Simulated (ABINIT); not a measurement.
Crystal: NbW.

```
CELL_PARAMETERS angstrom
1.61743 -2.27363 0.00000
1.61743 2.27363 0.00000
0.00000 0.00000 4.59849
ATOMIC_POSITIONS crystal
W 0.50000 0.50000 0.50000
Nb 0.00000 0.00000 0.00000
```

The cell comes from a database or a generator and needn't be the stable form of this composition.

| Quantity | Value |
| --- | --- |
| Program | ABINIT 10.8.3 (patched build) |
| Task | relaxation of cell and atoms |
| Functional | LDA |
| Potentials or basis | PseudoDojo NC SR LDA v0.4.1 standard |
| Cutoff | 1116 eV |
| k mesh | 8 × 8 × 4 |
| Occupations | fermi-dirac, width 0.05 eV |
| Spin | no spin polarisation |

At the start: pressure -11.4 GPa; volume 16.91 Å³/atom.

Question: How do energy, volume and symmetry change on relaxing?

Answer: Over 11 steps the energy falls by 29.6 meV/atom and the volume is 16.12 Å³/atom (-4.7 %); space group Cmmm (No. 65, to 0.05 Å).

The path:
| step | energy change (eV) | largest force (eV/Å) | pressure (GPa) | volume (Å³) |
| --- | --- | --- | --- | --- |
| 1 | 0.0000 | 0.0000 | -11.45 | 33.82 |
| 2 | -0.0548 | 0.0000 | -3.21 | 32.65 |
| 3 | -0.0591 | 0.0000 | 0.22 | 32.22 |
| 4 | -0.0591 | 0.0000 | 0.04 | 32.24 |
| 5 | -0.0592 | 0.0000 | -0.07 | 32.26 |
| 6 | -0.0592 | 0.0000 | -0.02 | 32.25 |
| 7 | -0.0592 | 0.0000 | 0.00 | 32.25 |
| 8 | -0.0592 | 0.0000 | 0.01 | 32.25 |
| 9 | -0.0592 | 0.0000 | 0.01 | 32.25 |
| 10 | -0.0592 | 0.0000 | 0.00 | 32.25 |
| 11 | -0.0592 | 0.0000 | 0.00 | 32.25 |

Final structure:
```
W Nb
1.0
     1.58606   -2.24316    0.00000
     1.58606    2.24316    0.00000
     0.00000    0.00000    4.53191
W Nb
1 1
Direct
  0.50000 0.50000 0.50000
  0.00000 0.00000 0.00000
```

Time and hardware: the LDA cell relaxation behind this (2 atoms in its input) needed 2.9 min (wall time) on 4 MPI ranks of AMD EPYC 9R45 (Zen 5). Launch command: `mpirun --bind-to none -np 4 abinit run.abi > log 2>&1`. The host was shared, so the time is rough.
